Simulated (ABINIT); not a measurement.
# SiO2 (P3_221) in ABINIT: further runs

One crystal, SiO2, is run at these levels: PBE, LDA; tasks: band structure.

Program: ABINIT 10.8.3 (patched build). These are calculated values, not measurements. Logs are shortened: lines on timing, memory, paths and dates and some standing lists are left out, and cuts for length are marked. The log counts tension as positive stress, the text compression.

## (1) The structure

It takes space group P3_221 (No. 154, trigonal). Conventional cell: a = 4.917 Å, b = 4.917 Å, c = 5.432 Å, α = 90.00°, β = 90.00°, γ = 120.00°. Si (site symmetry 2) is surrounded by 4 O at 1.61 to 1.62 Å. O (site symmetry 1) has 2 Si at 1.61 to 1.62 Å as nearest neighbours.

The cell comes from a database or a generator and needn't be the stable form of this composition.

## (2) Band structure, PBE

The input, run.abi:

```
# Datasets: ground state, then fixed potential
ndtset 2

# Pseudopotentials
pp_dirpath "./"
pseudos "Si.GGA_PBE-JTH.xml, O.GGA_PBE-JTH.xml"

# Structure
acell 9.2909477319 9.2909477319 10.2642841343
rprim
     1.0000000000     0.0000000000     0.0000000000
    -0.5000000000     0.8660254038     0.0000000000
     0.0000000000     0.0000000000     1.0000000000
ntypat 2
znucl 14 8
natom 9
typat 1 1 1 2 2 2 2 2 2
xred
     0.4687982300     0.0000000000     0.6666666667
     0.5312017700     0.5312017700     0.0000000000
     0.0000000000     0.4687982300     0.3333333333
     0.7314397900     0.1445383600     0.4521804000
     0.8554616400     0.5869014300     0.1188470667
     0.4130985700     0.2685602100     0.7855137333
     0.2685602100     0.4130985700     0.2144862667
     0.5869014300     0.8554616400     0.8811529333
     0.1445383600     0.7314397900     0.5478196000

# Plane-wave basis
ecut 23.0
pawecutdg 45.0
pawxcdev 0
pawovlp 30

# Exchange and correlation
ixc 11

# Bands and occupations
occopt 3
tsmear 0.05 eV

# SCF cycle
nstep 100

# Output
iomode 3
prtwf 0
prteig 0
prtebands 0
prtden1 1

# Dataset 1
kptopt1 1
ngkpt1 6 6 5
nshiftk1 1
shiftk1 0.0 0.0 0.0
nband1 30
tolvrs1 1.0e-9

# Dataset 2: bands along G-M-K-G-A-L-H-A
iscf2 -2
getden2 1
nband2 36
nbdbuf2 4
tolwfr2 1.0e-11
kptopt2 -7
ndivsm2 5
prteig2 1
prtvol2 -3
kptbounds2
     0.0000000000     0.0000000000     0.0000000000
     0.5000000000     0.0000000000     0.0000000000
     0.3333333333     0.3333333333     0.0000000000
     0.0000000000     0.0000000000     0.0000000000
     0.0000000000     0.0000000000     0.5000000000
     0.5000000000     0.0000000000     0.5000000000
     0.3333333333     0.3333333333     0.5000000000
     0.0000000000     0.0000000000     0.5000000000
```

Potentials or basis: JTH PAW PBE v2.0.

Started as:

```sh
$ abinit run.abi > log 2>&1
```

run.abo:

```text
.Version 10.8.3 of ABINIT
 DATASET    1 : space group P3_2 2 1 (#154); Bravais hP (primitive hexag.)
================================================================================
 Values of the parameters that define the memory need for DATASET  1.
     intxc =       0    ionmov =       0      iscf =      17    lmnmax =       8
     lnmax =       4     mgfft =      48  mpssoang =       2    mqgrid =    3100
     natom =       9  nloc_mem =       2    nspden =       1   nspinor =       1
    nsppol =       1      nsym =       6    n1xccc =       1    ntypat =       2
    occopt =       3   xclevel =       2
       mpw =        4074          nfft =       97200          nkpt =          27
 PAW method is used; the additional fine FFT grid is defined by:
   mgfftf=        64    nfftf =    230400
================================================================================
================================================================================

 DATASET    2 : space group P3_2 2 1 (#154); Bravais hP (primitive hexag.)
================================================================================
 Values of the parameters that define the memory need for DATASET  2.
     intxc =       0    ionmov =       0      iscf =      -2    lmnmax =       8
     lnmax =       4     mgfft =      48  mpssoang =       2    mqgrid =    3100
     natom =       9  nloc_mem =       2    nspden =       1   nspinor =       1
    nsppol =       1      nsym =       6    n1xccc =       1    ntypat =       2
    occopt =       3   xclevel =       2
       mpw =        4068          nfft =       97200          nkpt =          56
 PAW method is used; the additional fine FFT grid is defined by:
   mgfftf=        64    nfftf =    230400
================================================================================
================================================================================

--------------------------------------------------------------------------------
------------- Echo of variables that govern the present computation ------------
--------------------------------------------------------------------------------
 -outvars: echo values of preprocessed input variables --------
            acell      9.2909477319E+00  9.2909477319E+00  1.0264284134E+01 Bohr
              amu      2.80855000E+01  1.59994000E+01
             ecut      2.30000000E+01 Hartree
           getden1          0
           getden2          1
             iscf1         17
             iscf2         -2
              ixc          11
           jdtset        1    2
[... 1127 lines left out ...]
   0.25511    0.37854    0.37854    0.39510    0.39510    0.43914    0.46502    0.48682
   0.50146    0.50147    0.52360    0.52360
 kpt#   2, nband= 36, wtk=  1.00000, kpt=  0.0556  0.0000  0.0000 (reduced coord)
  -0.67582   -0.62093   -0.62052   -0.59669   -0.59567   -0.59557   -0.26577   -0.26482
  -0.16167   -0.16039   -0.15435   -0.15305   -0.07043   -0.06934   -0.06047   -0.05133
  -0.01758   -0.01643   -0.01546    0.00031    0.00062    0.01182    0.02639    0.02649
   0.25696    0.37833    0.37873    0.39500    0.39578    0.44014    0.46327    0.48587
   0.49942    0.50005    0.52556    0.52640
 kpt#   3, nband= 36, wtk=  1.00000, kpt=  0.1111  0.0000  0.0000 (reduced coord)
  -0.67482   -0.62202   -0.62036   -0.59710   -0.59590   -0.59558   -0.26624   -0.26252
  -0.16207   -0.16032   -0.15602   -0.15110   -0.07236   -0.06861   -0.06008   -0.04886
  -0.02111   -0.01680   -0.01570   -0.00048    0.00066    0.01052    0.02714    0.02764
   0.26234    0.37783    0.37920    0.39511    0.39771    0.44238    0.45844    0.48315
[... 305 lines left out ...]
   0.33009    0.33117    0.37257    0.39477    0.39495    0.42827    0.45309    0.46194
   0.47497    0.50921    0.51017    0.53880
 kpt#  55, nband= 36, wtk=  1.00000, kpt=  0.0333  0.0333  0.5000 (reduced coord)
  -0.65910   -0.65883   -0.59755   -0.59699   -0.59637   -0.59488   -0.30473   -0.19342
  -0.19264   -0.16670   -0.16663   -0.13271   -0.06262   -0.06241   -0.05853   -0.03678
  -0.03642   -0.02748   -0.02720   -0.01755   -0.00584    0.02878    0.02911    0.03363
   0.32768    0.32795    0.37038    0.39408    0.39412    0.42925    0.45894    0.46261
   0.47097    0.51387    0.51398    0.54197
 kpt#  56, nband= 36, wtk=  1.00000, kpt=  0.0000  0.0000  0.5000 (reduced coord)
  -0.65921   -0.65920   -0.59749   -0.59636   -0.59636   -0.59480   -0.30567   -0.19234
  -0.19234   -0.16734   -0.16733   -0.13246   -0.06171   -0.06170   -0.05886   -0.03555
  -0.03554   -0.02882   -0.02882   -0.01811   -0.00620    0.02939    0.02939    0.03385
   0.32686    0.32686    0.36961    0.39385    0.39385    0.42967    0.46282    0.46282
   0.46769    0.51544    0.51544    0.54324

== END DATASET(S) ==============================================================
================================================================================

 -outvars: echo values of variables after computation  --------
            acell      9.2909477319E+00  9.2909477319E+00  1.0264284134E+01 Bohr
           etotal1    -1.0932113535E+02
            fcart1     7.1578353147E-04 -9.4256387097E-20  2.4112243876E-20
                      -3.5789176573E-04 -6.1988672185E-04  2.4093381611E-20
                      -3.5789176573E-04  6.1988672185E-04  2.4093381611E-20
                       1.5019242325E-03 -1.8085961813E-03 -1.5186050276E-03
                       8.1532812198E-04  2.2050026305E-03 -1.5186050276E-03
                      -2.3172523545E-03 -3.9640644922E-04 -1.5186050276E-03
                       8.1532812198E-04 -2.2050026305E-03  1.5186050276E-03
                       1.5019242325E-03  1.8085961813E-03  1.5186050276E-03
                      -2.3172523545E-03  3.9640644922E-04  1.5186050276E-03
            rprim      1.0000000000E+00  0.0000000000E+00  0.0000000000E+00
                      -5.0000000000E-01  8.6602540380E-01  0.0000000000E+00
                       0.0000000000E+00  0.0000000000E+00  1.0000000000E+00
           strten1    -1.2411815352E-04 -1.2411815364E-04 -1.1741045877E-04
                       0.0000000000E+00  0.0000000000E+00  0.0000000000E+00
           xangst      2.3048735962E+00 -7.8786310024E-17  3.6210834976E+00
                       1.3058421039E+00  2.2617848707E+00 -5.0252628414E-17
                      -1.1524367981E+00  1.9960790869E+00  1.8105417488E+00
                       3.2408504068E+00  6.1542467353E-01  2.4560744766E+00
                       2.7631591993E+00  2.4989464455E+00  6.4553272777E-01
                       1.3708271000E+00  1.1434928386E+00  4.2666162254E+00
                       3.0488029725E-01  1.7589175121E+00  1.1650090210E+00
                       7.8257150478E-01  3.6424392840E+00  4.7860925187E+00
                      -1.0874518020E+00  3.1143711190E+00  2.9755507698E+00
             xred      4.6879823000E-01 -1.8503717077E-17  6.6666666667E-01
                       5.3120177000E-01  5.3120177000E-01 -9.2518585385E-18
                      -1.1510383856E-17  4.6879823000E-01  3.3333333333E-01
                       7.3143979000E-01  1.4453836000E-01  4.5218040000E-01
                       8.5546164000E-01  5.8690143000E-01  1.1884706667E-01
                       4.1309857000E-01  2.6856021000E-01  7.8551373333E-01
                       2.6856021000E-01  4.1309857000E-01  2.1448626667E-01
                       5.8690143000E-01  8.5546164000E-01  8.8115293333E-01
                       1.4453836000E-01  7.3143979000E-01  5.4781960000E-01
 Calculation completed.
```

It took 9.9 min on 1 thread of Arm Neoverse V1, shared host; peak memory 0.28 GiB.

Results:

| Property | Result |
| --- | --- |
| Free energy | -2974.7796 eV |
| Pressure | 3.6 GPa |
| Largest force | 0.144 eV/Å |
| Band gap on the k mesh | 5.93 eV, indirect (least direct gap 6.23 eV) |
| Band gap along the path | 5.93 eV, indirect (least direct gap 6.22 eV) |

Forces on the atoms (eV/Å):
```
Si   0.037  0.000  0.000
Si  -0.018 -0.032  0.000
Si  -0.018  0.032  0.000
O    0.077 -0.093 -0.078
O    0.042  0.113 -0.078
O   -0.119 -0.020 -0.078
O    0.042 -0.113  0.078
O    0.077  0.093  0.078
O   -0.119  0.020  0.078
```

Levels at the corners of the path, in eV from the valence-band top:
```
point  band 21  band 22  band 23  band 24  band 25  band 26  band 27  band 28
    Γ    -1.00    -0.68    -0.30    -0.30     5.93     9.29     9.29     9.74
    M    -1.01    -0.76    -0.27    -0.03     8.19     8.95     9.65     9.70
    K    -1.20    -0.43    -0.43     0.00     8.86     8.86     9.37    10.40
    Γ    -1.00    -0.68    -0.30    -0.30     5.93     9.29     9.29     9.74
    A    -1.18    -0.21    -0.21    -0.09     7.88     7.88     9.05     9.71
    L    -0.87    -0.83    -0.59    -0.18     8.79     9.29     9.66     9.83
    H    -0.92    -0.75    -0.57    -0.57     8.86     9.75     9.75    10.05
    A    -1.18    -0.21    -0.21    -0.09     7.88     7.88     9.05     9.71
```

Caveat: the atomic spheres overlap.

## (3) Band structure, LDA

Changes to run.abi since step 2:

```diff
@@ -5,3 +5,3 @@
 pp_dirpath "./"
-pseudos "Si.GGA_PBE-JTH.xml, O.GGA_PBE-JTH.xml"
+pseudos "Si.LDA_PW-JTH.xml, O.LDA_PW-JTH.xml"
 
@@ -31,3 +31,2 @@
 pawecutdg 45.0
-pawxcdev 0
 pawovlp 30
@@ -35,3 +34,3 @@
 # Exchange and correlation
-ixc 11
+ixc 7
```

Potentials or basis: JTH PAW LDA v2.0.

Started as:

```sh
$ abinit run.abi > log 2>&1
```

run.abo:

```text
.Version 10.8.3 of ABINIT
 DATASET    1 : space group P3_2 2 1 (#154); Bravais hP (primitive hexag.)
================================================================================
 Values of the parameters that define the memory need for DATASET  1.
     intxc =       0    ionmov =       0      iscf =      17    lmnmax =       8
     lnmax =       4     mgfft =      48  mpssoang =       2    mqgrid =    3100
     natom =       9  nloc_mem =       2    nspden =       1   nspinor =       1
    nsppol =       1      nsym =       6    n1xccc =       1    ntypat =       2
    occopt =       3   xclevel =       1
       mpw =        4074          nfft =       97200          nkpt =          27
 PAW method is used; the additional fine FFT grid is defined by:
   mgfftf=        64    nfftf =    230400
================================================================================
================================================================================

 DATASET    2 : space group P3_2 2 1 (#154); Bravais hP (primitive hexag.)
================================================================================
 Values of the parameters that define the memory need for DATASET  2.
     intxc =       0    ionmov =       0      iscf =      -2    lmnmax =       8
     lnmax =       4     mgfft =      48  mpssoang =       2    mqgrid =    3100
     natom =       9  nloc_mem =       2    nspden =       1   nspinor =       1
    nsppol =       1      nsym =       6    n1xccc =       1    ntypat =       2
    occopt =       3   xclevel =       1
[... 1481 lines left out ...]
           etotal1    -1.0942745605E+02
            fcart1     4.6716117182E-04  8.9094903743E-20 -2.8118580730E-23
                      -2.3358058591E-04 -4.0457344245E-04 -0.0000000000E+00
                      -2.3358058591E-04  4.0457344245E-04 -0.0000000000E+00
                      -1.1870687040E-03  2.4763254191E-03  1.1542491417E-03
                      -1.5510263690E-03 -2.2661943632E-03  1.1542491417E-03
                       2.7380950730E-03 -2.1013105584E-04  1.1542491417E-03
                      -1.5510263690E-03  2.2661943632E-03 -1.1542491417E-03
                      -1.1870687040E-03 -2.4763254191E-03 -1.1542491417E-03
                       2.7380950730E-03  2.1013105584E-04 -1.1542491417E-03
            rprim      1.0000000000E+00  0.0000000000E+00  0.0000000000E+00
                      -5.0000000000E-01  8.6602540380E-01  0.0000000000E+00
                       0.0000000000E+00  0.0000000000E+00  1.0000000000E+00
           strten1     1.0641375946E-04  1.0641375935E-04  1.1721889549E-04
                       0.0000000000E+00  0.0000000000E+00  0.0000000000E+00
           xangst      2.3048735962E+00 -7.8786310024E-17  3.6210834976E+00
                       1.3058421039E+00  2.2617848707E+00 -5.0252628414E-17
                      -1.1524367981E+00  1.9960790869E+00  1.8105417488E+00
                       3.2408504068E+00  6.1542467353E-01  2.4560744766E+00
                       2.7631591993E+00  2.4989464455E+00  6.4553272777E-01
                       1.3708271000E+00  1.1434928386E+00  4.2666162254E+00
                       3.0488029725E-01  1.7589175121E+00  1.1650090210E+00
                       7.8257150478E-01  3.6424392840E+00  4.7860925187E+00
                      -1.0874518020E+00  3.1143711190E+00  2.9755507698E+00
             xred      4.6879823000E-01 -1.8503717077E-17  6.6666666667E-01
                       5.3120177000E-01  5.3120177000E-01 -9.2518585385E-18
                      -1.1510383856E-17  4.6879823000E-01  3.3333333333E-01
                       7.3143979000E-01  1.4453836000E-01  4.5218040000E-01
                       8.5546164000E-01  5.8690143000E-01  1.1884706667E-01
                       4.1309857000E-01  2.6856021000E-01  7.8551373333E-01
                       2.6856021000E-01  4.1309857000E-01  2.1448626667E-01
                       5.8690143000E-01  8.5546164000E-01  8.8115293333E-01
                       1.4453836000E-01  7.3143979000E-01  5.4781960000E-01
 Calculation completed.
```

It took 8.4 min on 1 thread of Arm Neoverse V1, shared host; peak memory 0.23 GiB.

Results:

| Quantity | Value |
| --- | --- |
| Free energy | -2977.6728 eV |
| Pressure | -3.2 GPa |
| Largest force | 0.153 eV/Å |
| Band gap on the k mesh | 5.68 eV, indirect (least direct gap 6.00 eV) |
| Band gap along the path | 5.68 eV, indirect (least direct gap 5.98 eV) |

Forces on the atoms (eV/Å):
```
Si   0.024  0.000  0.000
Si  -0.012 -0.021  0.000
Si  -0.012  0.021  0.000
O   -0.061  0.127  0.059
O   -0.080 -0.117  0.059
O    0.141 -0.011  0.059
O   -0.080  0.117 -0.059
O   -0.061 -0.127 -0.059
O    0.141  0.011 -0.059
```

Stress tensor (GPa, compression positive):
```
-3.13  0.00  0.00
 0.00 -3.13  0.00
 0.00  0.00 -3.45
```

Levels at the corners of the path, in eV from the valence-band top:
```
point  band 22  band 23  band 24  band 25  band 26  band 27
    Γ    -0.68    -0.32    -0.32     5.68     8.99     8.99
    M    -0.77    -0.27    -0.03     7.95     8.69     9.39
    K    -0.43    -0.43     0.00     8.60     8.60     9.11
    Γ    -0.68    -0.32    -0.32     5.68     8.99     8.99
    A    -0.21    -0.21    -0.09     7.63     7.63     8.68
    L    -0.84    -0.60    -0.18     8.62     9.08     9.32
    H    -0.77    -0.58    -0.58     8.72     9.44     9.44
    A    -0.21    -0.21    -0.09     7.63     7.63     8.68
```

Caveat: the atomic spheres overlap.
